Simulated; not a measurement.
# GaGeTe: band structure with PBEsol

GaGeTe:

```
Te Ge Ga
1.0
     2.03608    1.17553   12.00491
    -2.03608    1.17553   12.00491
     0.00000   -2.35107   12.00491
Te Ge Ga
2 2 2
Direct
  0.88637 0.88637 0.88637
  0.11363 0.11363 0.11363
  0.67776 0.67776 0.67776
  0.32224 0.32224 0.32224
  0.74541 0.74541 0.74541
  0.25459 0.25459 0.25459
```

The cell is a database's computed one.

```
Program                             : unnamed code
Task                                : band structure
Functional                          : PBEsol
Potentials or basis                 : built-in PAW
Cutoff                              : 420 eV (not typed: the program's choice for these potentials)
k mesh                              : 8 × 8 × 8
Occupations                         : fermi-dirac, width 0.05 eV
Spin                                : no spin polarisation
Path                                : [["G", "L", "B1"], ["B", "Z", "G", "X"], ["Q", "F", "P1", "Z"], ["L", "P"]]
Points for each segment of the path : 14
```

```
Pressure                : -0.6 GPa
Largest force           : 0.028 eV/Å
Band gap on the k mesh  : 0.22 eV, direct
Band gap along the path : 0.22 eV, direct
```

Forces on the atoms (eV/Å):
```
Te   0.000  0.000 -0.024
Te   0.000  0.000  0.024
Ge   0.000  0.000 -0.028
Ge   0.000  0.000  0.028
Ga   0.000  0.000 -0.007
Ga   0.000  0.000  0.007
```

Stress tensor (GPa, compression positive):
```
-0.67  0.00  0.00
 0.00 -0.67  0.00
 0.00  0.00 -0.41
```

Levels at the corners of the path, in eV from the valence-band top:
```
point  band 40  band 41  band 42  band 43  band 44  band 45  band 46  band 47
    Γ    -1.11    -1.03    -0.62    -0.62     0.42     1.20     1.54     2.67
    L    -2.67    -2.52    -1.87    -1.75     0.91     1.11     1.23     1.85
   B1    -2.75    -2.53    -2.33    -2.10     1.47     1.64     2.60     3.15
    B    -2.75    -2.53    -2.33    -2.10     1.47     1.64     2.60     3.15
    Z    -1.18    -0.60    -0.60     0.00     0.22     0.78     1.53     2.68
    Γ    -1.11    -1.03    -0.62    -0.62     0.42     1.20     1.54     2.67
    X    -2.68    -2.61    -2.32    -2.11     1.46     1.64     2.76     2.92
    Q    -2.68    -2.61    -2.32    -2.11     1.46     1.64     2.76     2.92
    F    -2.54    -2.41    -1.93    -1.52     0.52     1.13     1.21     1.64
   P1    -2.61    -2.44    -1.91    -1.58     0.60     1.19     1.22     1.62
    Z    -1.18    -0.60    -0.60     0.00     0.22     0.78     1.53     2.68
    L    -2.67    -2.52    -1.87    -1.75     0.91     1.11     1.23     1.85
    P    -2.61    -2.44    -1.91    -1.58     0.60     1.19     1.22     1.62
```

Run time: 79 s on 2 threads of AMD EPYC (Zen 3), on a shared host, peak memory 0.9 GiB.

Caveat: spin-orbit coupling is left out, which moves the levels of the heavy elements; the PAW data sets come from PBE, with cores solved anew for the run's functional, which leaves a small shift of forces and pressure.
